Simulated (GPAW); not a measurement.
# ZnS (F-43m) in GPAW: a series of runs, part 2 of 2

GPAW 26.7.0. Earlier steps stand in the parts before.

## 4. Optical spectrum, GLLB-SC (cell strained at random at fixed volume)

run.py

```python
from ase.dft.bandgap import bandgap
from ase.io import read, write
from gpaw import GPAW, PW
from gpaw.response.df import DielectricFunction

atoms = read('POSCAR')

calc = GPAW(mode=PW(500),
            xc='GLLBSC',
            kpts={'size': (7, 7, 7), 'gamma': True},
            occupations={'name': 'fermi-dirac', 'width': 0.001},
            nbands=18,
            convergence={'density': 1e-06},
            maxiter=150,
            txt='gpaw.txt')
atoms.calc = calc
energy = atoms.get_potential_energy()
calc.write('gs.gpw')
write('result.traj', atoms)
print('Fermi level:', round(calc.get_fermi_level(), 4), 'eV')
print(f'Gap: {bandgap(calc)[0]:.4f} eV, direct: {bandgap(calc, direct=True)[0]:.4f} eV')

dense = calc.fixed_density(kpts={'size': (13, 13, 14), 'gamma': True},
                           nbands=31, convergence={'bands': 25},
                           update_fermi_level=True, txt='dense.txt')
dense.write('dense.gpw', mode='all')

df = DielectricFunction('dense.gpw', frequencies={'type': 'nonlinear', 'domega0': 0.05, 'omega2': 10},
                        eta=0.2, ecut=50, nbands=25, intraband=False, txt='df.txt')
for direction in ['x', 'y', 'z']:
    df.get_dielectric_function(xc='Bootstrap', direction=direction, filename=f'df_{direction}.csv')
    e0, e = df.get_macroscopic_dielectric_constant(xc='Bootstrap', direction=direction)
    print(f'{direction}: static eps {e0:.4f} without, {e:.4f} with local fields')
```

POSCAR

```
ZnS
1.0
   -0.0382040000      2.7348470000      2.7079200000
    2.6814300000     -0.0177600000      2.6874770000
    2.6587110000      2.6916850000      0.0049580000
Zn S
1 1
Direct
    0.7500000000      0.7500000000      0.7500000000
    0.0000000000      0.0000000000      0.0000000000
```

Potentials or basis: the program's PAW data sets (release 1.2.1) made for this functional, pw.

On the command line:

```bash
OMP_NUM_THREADS=1 python run.py
```

gpaw.txt:

```text
___ ___ ___ _ _ _
 |   |   |_  | | | |
 | | | | | . | | | |
 |__ |  _|___|_____|  26.7.0
 |___|_|

Input parameters:
  convergence: {density: 1e-06}
  kpts: {gamma: True,
         size: (7, 7, 7)}
  maxiter: 150
  mode: {ecut: 500.0,
         name: pw}
  nbands: 18
  occupations: {name: fermi-dirac,
                width: 0.001}
  xc: GLLBSC

System changes: positions, numbers, cell, pbc, initial_charges, initial_magmoms

Initialize ...

species:
  Zn:
    name:    Zinc
    Z:       30.0
    valence: 12
    core:    18
    charge:  0.0  # [|e|]
    compensation charges:
      type: gauss
      rc: 0.37  # [Å]
      lmax: 2
    cutoffs:
      filter: 2.14  # [Å]
      core: 2.23  # [Å]
    projectors
    | kind |    occ | energy [eV] | rcut [Å] |
    |------|--------|-------------|----------|
    |   4s |  2.000 |      -8.797 |    1.286 |
    |   4p |  0.000 |      -3.452 |    1.270 |
    |   3d | 10.000 |     -13.837 |    1.180 |
    |    s |        |      18.415 |    1.286 |
    |    p |        |      23.759 |    1.270 |
    |    d |        |      13.374 |    1.180 |

    Using partial waves for Zn as LCAO basis

  S:
    name:    Sulfur
    Z:       16.0
    valence: 6
    core:    10
    charge:  0.0  # [|e|]
    compensation charges:
      type: gauss
      rc: 0.24  # [Å]
      lmax: 2
    cutoffs:
      filter: 1.77  # [Å]
      core: 1.66  # [Å]
    projectors
    | kind |    occ | energy [eV] | rcut [Å] |
    |------|--------|-------------|----------|
    |   3s |  2.000 |     -20.260 |    0.974 |
    |   3p |  4.000 |     -10.120 |    0.979 |
    |    s |        |       6.952 |    0.974 |
    |    p |        |      17.091 |    0.979 |
    |    d |        |       0.000 |    0.900 |

    Using partial waves for S as LCAO basis

Reference energy: -59661.916395  # eV

Spin-paired calculation

Convergence criteria:
 Maximum [total energy] change in last 3 cyles: 0.0005 eV / valence electron
 Maximum integral of absolute [dens]ity change: 1e-06 electrons / valence electron
 Maximum integral of absolute [eigenst]ate change: 4e-08 eV^2 / valence electron
 Maximum number of scf [iter]ations: 150
 (Square brackets indicate name in SCF output, whereas a 'c' in
 the SCF output indicates the quantity has converged.)

Symmetries present (total): 1

  ( 1  0  0)
  ( 0  1  0)
  ( 0  0  1)

343 k-points: 7 x 7 x 7 Monkhorst-Pack grid
172 k-points in the irreducible part of the Brillouin zone
       k-points in crystal coordinates                weights
   0:     0.00000000    0.00000000    0.00000000          1/343
   1:     0.00000000    0.00000000    0.14285714          2/343
   2:     0.00000000    0.00000000    0.28571429          2/343
   3:     0.00000000    0.00000000    0.42857143          2/343
   4:     0.00000000    0.14285714   -0.42857143          2/343
   5:     0.00000000    0.14285714   -0.28571429          2/343
   6:     0.00000000    0.14285714   -0.14285714          2/343
   7:     0.00000000    0.14285714    0.00000000          2/343
   8:     0.00000000    0.14285714    0.14285714          2/343
   9:     0.00000000    0.14285714    0.28571429          2/343
          ...
 171:     0.42857143    0.42857143    0.42857143          2/343

Wave functions: Plane wave expansion
  Cutoff energy: 500.000 eV
  Number of coefficients (min, max): 969, 1015
  Pulay-stress correction: 0.000000 eV/Ang^3 (de/decut=0.000000)
  Using FFTW library
  ScaLapack parameters: grid=1x1, blocksize=None
  Wavefunction extrapolation:
    Improved wavefunction reuse through dual PAW basis

Occupation numbers: Fermi-Dirac:
  width: 0.0010  # eV

Eigensolver
   Davidson(niter=2)

Densities:
  Coarse grid: 20*20*20 grid
  Fine grid: 40*40*40 grid
  Total Charge: 0.000000

Density mixing:
  Method: separate
  Backend: msr1
  Linear mixing parameter: 0.05
  old densities: 10
  Width of damping distribution: 1.1
  Damping of long wavelength oscillations: 20

Hamiltonian:
  XC and Coulomb potentials evaluated on a 40*40*40 grid
  Using the GLLBSC Exchange-Correlation functional
  External potential:
    NoExternalPotential

XC parameters: GLLBSC functional being used consists of
  -----------------------------------------------------------------------
  | Weight | Module     | Description                                   |
  -----------------------------------------------------------------------
  |  1.000 | SCREENING  | GGA_X_PBE_SOL with 2 nearest neighbor stencil |
  |  1.000 | RESPONSE   | eps=0.0500 eV                                 |
  |  1.000 | XC         | GGA_C_PBE_SOL with 2 nearest neighbor stencil |
  -----------------------------------------------------------------------

Number of atoms: 2
Number of atomic orbitals: 13
Number of bands in calculation: 18
Number of valence electrons: 18
Bands to converge: occupied

... initialized

Initializing position-dependent things.

Density initialized from atomic densities
Creating initial wave functions:
  13 bands from LCAO basis set
  5 bands from random numbers

                    Zn

       S

Atomic positions and initial magnetic moments

Positions:
   0 Zn     3.976453    4.056579    4.050266    ( 0.0000,  0.0000,  0.0000)
   1 S      0.000000    0.000000    0.000000    ( 0.0000,  0.0000,  0.0000)

Unit cell:
           periodic     x           y           z      points  spacing
  1. axis:    yes   -0.038204    2.734847    2.707920    20     0.1580
  2. axis:    yes    2.681430   -0.017760    2.687477    20     0.1564
  3. axis:    yes    2.658711    2.691685    0.004958    20     0.1546

  Lengths:   3.848854   3.796434   3.783376
  Angles:   60.399943  60.034673  60.809465

Effective grid spacing dv^(1/3) = 0.1702

iter:   1    -8.026030
iter:   2    -8.196479   -1.25  -1.21
iter:   3    -7.396911   -2.05  -1.14
iter:   4    -7.173170   -2.04  -1.55
iter:   5    -7.219181   -2.22  -1.48
iter:   6    -7.089461   -2.80  -1.81
iter:   7    -7.108434   -3.96  -1.73
iter:   8    -7.252452   -2.59  -1.70
iter:   9    -7.246139   -3.19  -2.11
iter:  10    -7.282536   -4.21  -2.34
iter:  11    -7.299359   -4.77  -2.84
iter:  12    -7.305389   -5.71  -3.75
iter:  13    -7.305261c  -7.06  -4.06
iter:  14    -7.304920c  -7.87c -4.40
iter:  15    -7.305031c  -8.02c -4.58
iter:  16    -7.305011c  -9.38c -5.21
iter:  17    -7.305002c -10.62c -5.94
iter:  18    -7.305001c -11.40c -6.24c

Converged after 18 iterations.

Dipole moment: (2.511005, 2.536461, 2.506295) |e|*Ang

Energy contributions relative to reference atoms: (reference = -59661.916395)

Kinetic:        +41.836910
Potential:      -37.698820
External:        +0.000000
XC:             -11.711860
Entropy (-ST):   -0.000000
Local:           +0.268769
SIC:             +0.000000
--------------------------
Free energy:     -7.305001
Extrapolated:    -7.305001

GLLBSC response reference energy: 2.25746 eV (from HOMO)

Showing only first 2 kpts
 Kpt  Band  Eigenvalues  Occupancy
  0     7      2.22988    2.00000
  0     8      2.25746    2.00000
  0     9      4.76577    0.00000
  0    10      8.70011    0.00000

  1     7      1.97616    2.00000
  1     8      2.05259    2.00000
  1     9      5.63446    0.00000
  1    10      8.90453    0.00000

Fermi level: 3.02933

Gap: 2.508 eV
Transition (v -> c):
  (s=0, k=0, n=8, [0.00, 0.00, 0.00]) -> (s=0, k=0, n=9, [0.00, 0.00, 0.00])
No difference between direct/indirect transitions
Writing to gs.gpw (mode='')
```

stdout:

```text
Fermi level: 3.0293 eV
Gap: 2.5083 eV, direct: 2.5083 eV
x: static eps 5.7210 without, 5.8352 with local fields
y: static eps 5.7724 without, 5.8779 with local fields
z: static eps 5.7312 without, 5.8435 with local fields
```

Hardware: 1 thread of Arm Neoverse V2, shared host.

Results:

```
Band gap on the k mesh, Kohn-Sham part alone : 2.51 eV, direct
```

Dielectric function (mean over the directions given):
```tsv
energy (eV)	real part	imaginary part
0.25	5.86	0.02
0.88	5.99	0.06
1.54	6.31	0.14
2.18	6.94	0.32
2.79	7.91	1.08
3.43	8.41	2.27
4.16	9.42	4.79
4.79	6.05	7.99
5.38	5.00	7.13
6.07	2.96	11.29
6.63	-1.85	7.28
7.29	-0.39	4.40
8.07	-0.65	4.73
8.71	-1.16	3.98
9.27	-1.23	3.18
9.96	-1.36	2.23
10.57	-0.75	1.77
11.20	-0.61	1.70
11.96	-0.50	1.50
12.53	-0.45	1.39
13.24	-0.42	1.16
13.85	-0.32	1.01
14.48	-0.29	0.95
15.13	-0.26	0.74
15.94	-0.11	0.60
16.64	0.00	0.45
17.36	0.20	0.40
18.12	0.26	0.47
18.90	0.27	0.42
19.87	0.34	0.42
```

Caveat: a model potential gives levels but no total energy; the long-wavelength limit can be off by several per cent where d states take part; response on these states lacks terms of the Hamiltonian; independent-particle spectra lack excitons; an odd mesh through Γ misses points on the zone boundary, where band edges often lie.

## 5. Equation of state, PBE0

run.py

```python
from ase.eos import EquationOfState
from ase.io import Trajectory, read
from ase.units import GPa
from ase.parallel import parprint
from gpaw import GPAW, PW

atoms = read('POSCAR')

traj = Trajectory('eos.traj', 'w')
volumes, energies = [], []
for x in [0.94, 0.96, 0.98, 1.0, 1.02, 1.04, 1.06]:
    a = atoms.copy()
    a.set_cell(atoms.cell * x**(1 / 3), scale_atoms=True)
    calc = GPAW(mode=PW(450),
                xc='PBE0',
                kpts={'size': (3, 3, 3), 'gamma': True},
                occupations={'name': 'fermi-dirac', 'width': 0.05},
                nbands=14,
                convergence={'density': 1e-05, 'energy': 1e-05},
                maxiter=60,
                txt=f'eos-{x:.2f}.txt')
    a.calc = calc
    energies.append(a.get_potential_energy(force_consistent=True))
    volumes.append(a.get_volume())
    calc.write(f'eos-{x:.2f}.gpw')
    traj.write(a)
    parprint(f'{x:.2f} {volumes[-1]:10.4f} A^3 {energies[-1]:14.6f} eV', flush=True)

v0, e0, B = EquationOfState(volumes, energies, eos='birchmurnaghan').fit()
parprint(f'V0 = {v0:.4f} A^3, E0 = {e0:.6f} eV, B0 = {B / GPa:.2f} GPa')
```

POSCAR

```
ZnS
1.0
    0.0000000000      2.7020000000      2.7020000000
    2.7020000000      0.0000000000      2.7020000000
    2.7020000000      2.7020000000      0.0000000000
Zn S
1 1
Direct
    0.7500000000      0.7500000000      0.7500000000
    0.0000000000      0.0000000000      0.0000000000
```

Potentials or basis: GPAW PAW data sets (gpaw-data 1.2.1), pw.

On the command line:

```bash
OMP_NUM_THREADS=1 mpirun -n 4 gpaw python run.py
```

Hardware: 4 MPI ranks of Arm Neoverse V2, shared host.

It converged, with:

| Item | Value |
| --- | --- |
| Equilibrium volume | 20.22 Å³/atom (rough: see the caveat) |
| Bulk modulus | 76 GPa (rough) |

Energy against volume, from the lowest point:
| volume (Å³/atom) | energy (meV/atom) |
| --- | --- |
| 18.543 | 38.41 |
| 18.938 | 21.05 |
| 19.332 | 10.59 |
| 19.727 | 2.88 |
| 20.121 | 0.00 |
| 20.516 | 0.83 |
| 20.910 | 5.25 |

Caveat: the k mesh is coarse (spacing up to 0.67 Å⁻¹), so the values aren't converged, least of all with exact exchange; the fit is doubtful: noisy points or a state that changes with volume; exact exchange converges slowly with the k mesh, and this mesh is small; the PAW data sets were made with another functional, which shifts forces and pressure a little.
